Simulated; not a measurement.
**YSe under pressure: fit and missing row**

YSe, Fm-3m, a = 5.759 Å. The structure is a COD entry; whether it is the stable form wasn't checked. The program: r2SCAN, PAW, 500 eV, Γ-centred 12×12×12 mesh on 2 atoms, Gaussian smearing 0.10 eV; no spin polarisation. Cell and atoms are relaxed at each pressure, and no other structure is tried, so the rows at high pressure may lie past a change of phase.

```tsv
V (Å³/atom)	P (GPa)
?	40.01
20.229	19.99
21.679	10.00
22.643	5.00
23.341	2.00
23.876	0.00
24.484	-2.00
```

Problem. Take V0 = 23.876 Å³/atom, fit the third-order Birch–Murnaghan form to the other rows, and predict the missing volume.

Solution. With the Eulerian strain f = ½[(V0/V)^(2/3) − 1] and y = P/[3f(1 + 2f)^(5/2)], the form is the line y = B0 + 1.5 B0 (B0′ − 4) f. Rows (f, y): 0.05842, 86.5; 0.03323, 85.4; 0.01799, 84.8; 0.00761, 84.4; -0.00831, 83.7. Means f = 0.02179, y = 84.960; Σ(Δf)² = 0.002594, ΣΔfΔy = 0.1079; the slope is their ratio. y = 84.05 + 41.60 f GPa, so B0 = 84.0 GPa and B0′ = 4 + 2 × (41.60)/(3 × 84.05) = 4.33. P = 40.01 GPa is met at f = 0.09713 (y = 88.09), so V = V0 (1 + 2f)^(−3/2) = 18.294 Å³/atom. The run gave 18.271 Å³/atom, so the fit is 0.023 Å³/atom too high, 0.37 % of the span of the series, against an rms of 0.0007 Å³/atom on the fitted rows. The row lies outside the fitted range. A fourth-order term fitted to the same rows gives P = 40.34 GPa at this row's volume (the line 40.31, the run 40.01), no gain.

The cell has an odd number of electrons and ran without spin polarisation, so a magnetic or disproportionated state may lie lower. The mesh isn't the same in all rows (12×12×12, 14×14×14).

Time and hardware: 7 of the runs behind this (inputs of 2 atoms) took 23 to 43 s of wall time each (median 37 s), on one thread of Arm Neoverse V1 or virtual AMD Turin (Zen 5). For example: r2SCAN cell relaxation, 39 s. Launch command: `dft run input.yaml --threads 1 --pin off --max-ram 2560MiB --backend cpu --events-out ev --progress --plain --runs-dir out`. The hosts were shared, so the times are rough. The program was a development build.
